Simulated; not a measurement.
What does this script print? It uses the Python package of the program (0.2.0).

Script `ysn3_transition.py`:
```python
'''Pressure at which two phases of YSn3 cross.'''

import warnings

import dft as az
import numpy as np
import pandas as pd

XC = 'pbe'
CUTOFF_EV = 500
K_SPACING = 0.3
OCCUPATIONS = 'fermi_dirac'
SIGMA = 0.1

PHASES = {
    'Fm-3m': (
        [(0.0, 3.8208, 3.8208), (3.8208, 0.0, 3.8208), (3.8208, 3.8208, 0.0)],
        [
            ('Y', (0.0, 0.0, 0.0)),
            ('Sn', (0.5, 0.5, 0.5)),
            ('Sn', (0.25, 0.25, 0.25)),
            ('Sn', (0.75, 0.75, 0.75)),
        ],
    ),
    'Pm-3m': (
        [(4.666, 0.0, 0.0), (0.0, 4.666, 0.0), (0.0, 0.0, 4.666)],
        [
            ('Y', (0.0, 0.0, 0.0)),
            ('Sn', (0.0, 0.5, 0.5)),
            ('Sn', (0.5, 0.0, 0.5)),
            ('Sn', (0.5, 0.5, 0.0)),
        ],
    ),
}


def build(vectors, sites):
    crystal = az.Crystal(lattice=az.Lattice.of(vectors))
    for symbol, position in sites:
        crystal = crystal.atom(symbol, position)
    return crystal


def compute(name, crystal, pressure=0.0):
    calc = (
        crystal.calculation()
        .functional(XC)
        .basis(CUTOFF_EV)
        .kpoints(spacing=K_SPACING)
        .occupations(OCCUPATIONS, width=SIGMA)
    )
    calc = calc.relax(force_tolerance=0.01, cell=True, pressure=pressure)
    return calc.run()


def volume_per_atom(outcome):
    return abs(np.linalg.det(outcome.lattice.cell_ang)) / len(outcome.lattice.sites)


def main() -> None:
    warnings.simplefilter('ignore', az.DeckWarning)

    phases = {name: build(*cell) for name, cell in PHASES.items()}

    # H = E + PV, with 1 eV per cubic angstrom equal to 160.2 GPa
    pressures = [0, 5, 10, 20]
    enthalpy, volume = {name: [] for name in phases}, {name: [] for name in phases}
    for p in pressures:
        for name, crystal in phases.items():
            o = compute(name, crystal, pressure=p)
            volume[name].append(volume_per_atom(o))
            enthalpy[name].append(o.report['energy_sigma0_ev'] / len(o.lattice.sites) + p * volume[name][-1] / 160.21766)
    gap = np.array(enthalpy['Pm-3m']) - np.array(enthalpy['Fm-3m'])
    rows = [(p, va, vb, 1000 * d) for p, va, vb, d in zip(pressures, volume['Fm-3m'], volume['Pm-3m'], gap)]
    print(pd.DataFrame(rows, columns=['P (GPa)', 'V Fm-3m (A^3/atom)', 'V Pm-3m (A^3/atom)', 'H(Pm-3m) - H(Fm-3m) (meV/atom)']).round(4).to_string(index=False))
    crossings = [p0 - g0 * (p1 - p0) / (g1 - g0) for p0, p1, g0, g1 in zip(pressures, pressures[1:], gap, gap[1:]) if g0 * g1 < 0]
    print('crossing near', [round(float(p), 1) for p in crossings], 'GPa') if crossings else print('no crossing in this range')


if __name__ == '__main__':
    main()
```

```console
$ python ysn3_transition.py
 P (GPa)  V Fm-3m (A^3/atom)  V Pm-3m (A^3/atom)  H(Pm-3m) - H(Fm-3m) (meV/atom)
       0             28.0321             26.4696                       -236.4039
       5             25.8471             24.5585                       -280.6725
      10             24.3014             23.1987                       -317.7979
      20             22.1801             21.3039                       -379.1921
no crossing in this range
```

What to keep in mind:
- Total energies depend on the potentials; only differences at equal settings carry meaning.
- No spin polarisation was allowed.
- At a fixed pressure a relaxation lowers the enthalpy F + PV, while F alone can rise.
- For the metals among these phases the mesh is modest: differences between phases can be off by up to 40 meV an atom.
- The cells come from databases of deposited and of computed structures, and not all need be stable phases.
- Only these two structures are compared, at zero temperature and with their symmetry kept; either may be hypothetical, and another phase may be lower than both. Differences under about 40 meV an atom lie within the error of mesh and functional.
- Finished in 73 s on 1 thread of Arm Neoverse V2 (shared host), peak memory 0.53 GiB.

(Lines on the test bed's own set-up are left out of the output.)
